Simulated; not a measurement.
Computed with DFT PBE, scalar-relativistic, plane waves, PAW. All cells share a 420 eV cutoff and Γ-centred k meshes spaced at most about 0.3 Å⁻¹ (about 0.25 or finer for metals, 2π included). No spin polarisation in the final relaxations.

All energies are static (0 K, no zero-point motion). Lower structures may exist.

Question: Which of these relaxed structures of TiGe2 is the lowest in energy?
A.

```cif
data_structure
_symmetry_space_group_name_H-M 'Fddd:1'
_symmetry_Int_Tables_number 70
_cell_length_a 5.0705
_cell_length_b 8.6614
_cell_length_c 8.8277
_cell_angle_alpha 90.000
_cell_angle_beta 90.000
_cell_angle_gamma 90.000
_cell_volume 387.69
loop_
_atom_site_label
_atom_site_type_symbol
_atom_site_symmetry_multiplicity
_atom_site_Wyckoff_symbol
_atom_site_fract_x
_atom_site_fract_y
_atom_site_fract_z
_atom_site_occupancy
Ti1 Ti 8 b 0.75000 0.25000 0.25000 1
Ge1 Ge 16 f 0.75000 0.58121 0.25000 1
```

B.

```cif
data_structure
_symmetry_space_group_name_H-M 'P6/mmm'
_symmetry_Int_Tables_number 191
_cell_length_a 4.6541
_cell_length_b 4.6541
_cell_length_c 2.6799
_cell_angle_alpha 90.000
_cell_angle_beta 90.000
_cell_angle_gamma 120.000
_cell_volume 50.27
loop_
_atom_site_label
_atom_site_type_symbol
_atom_site_symmetry_multiplicity
_atom_site_Wyckoff_symbol
_atom_site_fract_x
_atom_site_fract_y
_atom_site_fract_z
_atom_site_occupancy
Ti1 Ti 1 a 0.00000 0.00000 0.00000 1
Ge1 Ge 2 d 0.33333 0.66667 0.50000 1
```

C.

```cif
data_structure
_symmetry_space_group_name_H-M 'P4/mmm'
_symmetry_Int_Tables_number 123
_cell_length_a 3.5964
_cell_length_b 3.5964
_cell_length_c 8.5274
_cell_angle_alpha 90.000
_cell_angle_beta 90.000
_cell_angle_gamma 90.000
_cell_volume 110.30
loop_
_atom_site_label
_atom_site_type_symbol
_atom_site_symmetry_multiplicity
_atom_site_Wyckoff_symbol
_atom_site_fract_x
_atom_site_fract_y
_atom_site_fract_z
_atom_site_occupancy
Ti1 Ti 2 g 0.00000 0.00000 0.75282 1
Ge1 Ge 2 f 0.50000 0.00000 0.00000 1
Ge2 Ge 2 h 0.50000 0.50000 0.64608 1
```

D.

```cif
data_structure
_symmetry_space_group_name_H-M 'P4/mmm'
_symmetry_Int_Tables_number 123
_cell_length_a 2.8992
_cell_length_b 2.8992
_cell_length_c 6.1694
_cell_angle_alpha 90.000
_cell_angle_beta 90.000
_cell_angle_gamma 90.000
_cell_volume 51.86
loop_
_atom_site_label
_atom_site_type_symbol
_atom_site_symmetry_multiplicity
_atom_site_Wyckoff_symbol
_atom_site_fract_x
_atom_site_fract_y
_atom_site_fract_z
_atom_site_occupancy
Ti1 Ti 1 d 0.50000 0.50000 0.50000 1
Ge1 Ge 2 g 0.00000 0.00000 0.79699 1
```

Answer: A. It has space group Fddd (No. 70); the next, D, with space group P4/mmm (No. 123), lies 109 meV/atom higher. Counting Ge atoms around Ti (those within 1.25 times the shortest such distance or 1.15 times the sum of covalent radii, 1.27 where that leaves under three), the lowest has Ti 10 and the next has Ti 8. The next holds Ge–Ge pairs (shortest 2.50 Å); in the lowest the shortest Ge–Ge distance is 2.66 Å, near bonding range too.

The Fddd cell at 16.2 Å³/atom was relaxed from a cell as deposited in COD. Cells relaxed within their symmetry can be saddle points. Some types were kept out of the candidates beforehand, so the set may lack a known form.

Time and hardware: 4 of the runs behind this (PBE cell relaxation; inputs of 3 to 6 atoms) took 68 s to 5.8 min of wall time each, on one thread of Arm Neoverse V2. Launch command: `dft run input.yaml --threads 1 --pin off --max-ram 2560MiB --backend cpu --events-out ev --progress --plain --runs-dir out`. The hosts were shared, so the times are rough. The program was a development build.
